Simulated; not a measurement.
A one-shot G0W0 calculation of Cd2SeS (P3m1) from a database structure with a PAW code, at the level G0W0@r2SCAN with 176 empty bands, a screening cutoff of 80 eV and a 6×6×2 mesh. Cell and atoms come from a relaxation with r2SCAN.

input.yaml:
```yaml
crystal:
  lattice:
    - [4.2505758431, 0.0, 0.0]
    - [-2.1252879216, 3.6811066609, 0.0]
    - [0.0, 0.0, 6.9293158912]
  atoms:
    - { symbol: Cd, position: [0.0, 0.0, 0.4893169019] }
    - { symbol: Cd, position: [0.3333333333, 0.6666666667, 0.0105805826] }
    - { symbol: Se, position: [0.3333333333, 0.6666666667, 0.6264328138] }
    - { symbol: S, position: [0.0, 0.0, 0.1216687017] }
kpoints:
  mp_grid: { grid: [6, 6, 2] }
hamiltonian:
  xc: r2scan
scf:
  occupations: { method: fixed }
gw:
  n_empty_bands: 176
  ecut_chi: 80
  qp_bands: [v2, c2]
  qp_kpoints: band_edges
  screening: { model: contour_deformation }
```

Command: `dft run input.yaml --threads 2 --pin off --max-ram 3686MiB --backend cpu --events-out ev --progress --plain --runs-dir out`.

Q: It ran on 2 threads of Intel(R) Xeon(R) Platinum 8488C (Sapphire Rapids), with other jobs on the host, load about 0.7 per core. About how long did it take, and how much host memory at the peak?

A: About 3.2 min, with a peak of 0.95 GiB.

The log, with set-up remarks and timings taken out:
```
Functional definition: r2SCAN
Crystal: 4 atoms, lattice volume = 108.422 Å³
Basis set: ecut = 500 eV, 2767 PW (Γ)
Bands: 38, of which v1, the nominal top of the filled ones, is band 31 counted from 1 (30 counted from 0)
Symmetry: 6 space group operations
Space group: P3m1 (ITA 156)
k-points: 14 of 72 (time reversal used)
SCF 1 converged in 7 iterations: F = -22923.418515 eV  dr2 = 5.19e-8
SCF converged after 7 iterations
Free energy (F): -22923.418515 eV
Fermi energy:    6.699315 eV
--- G₀W₀: contour deformation, 7 samples at zero and on the imaginary axis and 1 off it, 72 q-points, 176 empty bands' worth ---
    ik  band        ε_KS         Σx   Σc(E_QP)       V_xc       Z   E_QP_lin       E_QP  E_QP is
     0    30      6.6993   -19.8303     2.0069   -17.5824  0.7647     6.4568     6.4583  root
     0    31      6.6993   -19.8303     2.0069   -17.5824  0.7647     6.4568     6.4583  root
     0    32      7.9142    -8.5576    -3.3482   -12.1353  0.7973     8.1449     8.1437  root
     0    33      9.5665    -8.1215    -3.6648   -12.1403  0.7945     9.9239     9.9204  root
     1    30      6.5140   -19.3247     2.0280   -17.0166  0.7648     6.2317     6.2340  root
     1    31      6.5140   -19.3247     2.0280   -17.0166  0.7648     6.2317     6.2340  root
     1    32      9.4354    -8.4894    -3.6459   -12.4886  0.7883     9.7922     9.7888  root
     1    33      9.7881    -8.7799    -3.5501   -12.6959  0.7902    10.1578    10.1540  root
     2    30      6.3303   -19.7909     2.2335   -17.2647  0.7579     6.0351     6.0376  root
     2    31      6.4960   -19.6343     2.0750   -17.2909  0.7625     6.2255     6.2275  root
     2    32      9.0550    -9.5195    -3.3068   -13.1543  0.7859     9.3859     9.3830  root
     2    33     10.4660    -8.6044    -3.7917   -12.8335  0.7851    10.9093    10.9033  root
     3    30      5.7172   -18.4836     2.2016   -15.9163  0.7560     5.3470     5.3516  root
     3    31      6.2476   -18.9822     2.0844   -16.5846  0.7623     5.9315     5.9344  root
     3    32     10.1984    -8.8244    -3.8077   -13.0534  0.7796    10.6253    10.6197  root
     3    33     10.5327    -8.9467    -3.7256   -13.0973  0.7818    10.9634    10.9577  root
     4    30      5.7750   -18.9352     2.2967   -16.2809  0.7543     5.4134     5.4175  root
     4    31      6.1084   -19.2074     2.1954   -16.6961  0.7582     5.7895     5.7926  root
     4    32     10.1350    -8.6623    -3.7640   -12.8340  0.7813    10.5476    10.5427  root
     4    33     10.7466    -7.6474    -3.7536   -11.7756  0.7903    11.1253    11.1212  root
     5    30      5.3309   -18.3206     2.3202   -15.6077  0.7517     4.9329     4.9382  root
     5    31      5.7735   -18.4125     2.1969   -15.8513  0.7572     5.4049     5.4093  root
     5    32     10.3790    -7.6257    -3.7623   -11.7410  0.7884    10.7356    10.7320  root
     5    33     10.4805    -7.6826    -3.7009   -11.7183  0.7898    10.8185    10.8153  root
     6    30      5.3136   -18.3091     2.3693   -15.5296  0.7508     4.8977     4.9036  root
     6    31      5.9240   -18.9786     2.2447   -16.3986  0.7563     5.5852     5.5887  root
     6    32     10.3818    -8.1144    -3.8273   -12.3556  0.7846    10.8009    10.7957  root
     6    33     10.6286    -7.7441    -3.6874   -11.7929  0.7916    10.9938    10.9899  root
     7    30      5.4081   -18.3769     2.2928   -15.7029  0.7528     5.0219     5.0268  root
     7    31      5.5573   -18.1456     2.2472   -15.5142  0.7548     5.1681     5.1732  root
     7    32     10.1435    -7.2711    -3.6676   -11.2370  0.7933    10.4442    10.4417  root
     7    33     10.2141    -7.5761    -3.6452   -11.5446  0.7936    10.5404    10.5375  root
    13    30      5.3631   -18.7580     2.5201   -15.8649  0.7454     4.9853     4.9900  root
    13    31      5.6285   -18.5380     2.2666   -15.9128  0.7545     5.2658     5.2700  root
    13    32     11.0867    -8.0808    -3.9889   -12.5090  0.7822    11.5324    11.5259  root
    13    33     11.0967    -8.0609    -3.9571   -12.4257  0.7825    11.5099    11.5044  root
```

The points are ik 0 = (0, 0, 0) (Γ), ik 1 = (0, 0, -1/2), ik 2 = (0, 1/6, 0), ik 3 = (0, 1/6, -1/2), ik 4 = (0, 1/3, 0), ik 5 = (0, 1/3, -1/2), ik 6 = (0, -1/2, 0), ik 7 = (0, -1/2, -1/2), ik 13 = (1/3, 1/3, -1/2); band 31 is the last filled one.

Over the mesh points the r2SCAN gap of 1.21 eV becomes a quasiparticle gap of 1.69 eV (direct at Γ), a change of +0.48 eV. Renormalisation factors Z lie between 0.75 and 0.80. No extrapolation in bands, cutoff or mesh was made for G0W0.

(Simulation; spin polarisation is off.)

The runs are scalar-relativistic, without spin-orbit coupling.

With a shallow d shell on the cation, G0W0 converges slowly in bands and cutoff, so these values are in doubt.
